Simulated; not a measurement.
AsRu, 8 atoms in the cell. Symmetry: Pnma, No. 62, orthorhombic system. Conventional cell: a = 5.732 Å, b = 3.343 Å, c = 6.369 Å, α = 90.00°, β = 90.00°, γ = 90.00°. Ru (site symmetry m) has 6 As at 2.44 to 2.60 Å as nearest neighbours. Around As (site symmetry m) lie 6 Ru at 2.44 to 2.60 Å. The cell is a database's computed one.

```yaml
Program: an electronic-structure code
Task: relaxation of cell and atoms
Functional: PBEsol
Potentials_or_basis: built-in PAW
Cutoff: "420 eV (not typed: the program's choice for these potentials)"
k_mesh: 5 × 8 × 4
Occupations: fermi-dirac, width 0.05 eV
Spin: no spin polarisation
Target_pressure: 5 GPa
Target_pressure_GPa: 5
```

Potentials or basis: built-in PAW.

The run is started by

```console
$ dft run input.yaml --threads 4 --pin off --max-ram 11264MiB --backend cpu --events-out ev --progress --plain --runs-dir out
```

Hardware: 4 threads of Arm Neoverse V1 (shared host).

Task: Estimate the wall time of this run.

Result: Run time: 49 s on 4 threads of Arm Neoverse V1 (shared host), peak memory 0.73 GiB. Counts: scf iterations 44, plane waves 2285, k points 45, bands 75, ion steps 7.
